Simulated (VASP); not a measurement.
Crystal: NiS.

```
CELL_PARAMETERS angstrom
3.42500 0.00000 0.00000
-1.71250 2.96614 0.00000
0.00000 0.00000 5.34000
ATOMIC_POSITIONS crystal
Ni 0.00000 0.00000 0.00000
Ni 0.00000 0.00000 0.50000
S 0.33333 0.66667 0.25000
S 0.66667 0.33333 0.75000
```

Base run:

| Property | Result |
| --- | --- |
| Program | VASP 6.6.1 |
| Functional | LDA |
| Potentials or basis | VASP PAW LDA potentials, release 64 (Ni, S) |
| Cutoff | 520 eV |
| k mesh | 6 × 6 × 4 |
| Occupations | gaussian, width 0.05 eV |
| Spin | no spin polarisation |

Its results: band gap on the k mesh none (metal or under the smearing width); pressure -12.6 GPa.

Problem. The run is repeated on the same cell with these changes: hubbard terms from none to Ni d U = 4 eV. What comes out?

Solution. Band gap on the k mesh none (metal or under the smearing width); pressure -16.3 GPa.

Caveats: the run has no spin polarisation; U without spin polarisation on a metal has little footing (some runs).

Not every run made on this cell is shown here.

Wall-clock times with 4 atoms in the input: LDA single point, 18 s; LDA+U single point, 18 s. They ran on one MPI rank of Intel Xeon Platinum 8488C (Sapphire Rapids). Launch command: `mpirun -np 1 vasp_std > vasp.out`. This isn't a like-for-like benchmark. The hosts were shared with other jobs, which can slow a run.
